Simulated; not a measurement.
CaF2 (P4/mmm), tetragonal deformation path

Theory: DFT LDA, scalar-relativistic, plane waves, PAW. Settings: plane waves to 420 eV, k-mesh 8×8×8 (Γ-centred), Gaussian smearing 0.05 eV. No spin polarisation. Energies are free energies at this smearing, counted from the undisturbed cell; pressure is positive in compression.

Zero of the scan (relaxed at this level; this form isn't the usual structure):

```yaml
crystal:
  lattice:
    - [3.61978, 0.00000, 0.00000]
    - [0.00000, 3.61978, 0.00000]
    - [0.00000, 0.00000, 2.91990]
  atoms:
    - { symbol: Ca, position: [0.00000, 0.00000, 0.50000] }
    - { symbol: F, position: [0.00000, 0.50000, 0.00000] }
    - { symbol: F, position: [0.50000, 0.00000, 0.00000] }
```

At fixed volume and fractional coordinates, lengths along (0.000, 0.000, 1.000) are scaled against those across it; ρ is that ratio over its starting value.

| ρ | ΔE (meV/atom) | pressure (GPa) |
| --- | --- | --- |
| 0.800 | 276.8 | 1.8 |
| 0.850 | 145.4 | 1.1 |
| 0.920 | 38.2 | 0.5 |
| 0.960 | 9.2 | 0.3 |
| 1.000 | 0.0 | 0.0 |
| 1.050 | 13.1 | -0.3 |
| 1.100 | 51.0 | -0.6 |
| 1.200 | 192.4 | -0.9 |
| 1.300 | 411.0 | -0.9 |

Cost: 9 runs of about 0.73 core-minutes in all, on AMD EPYC (Zen 3) (shared hosts).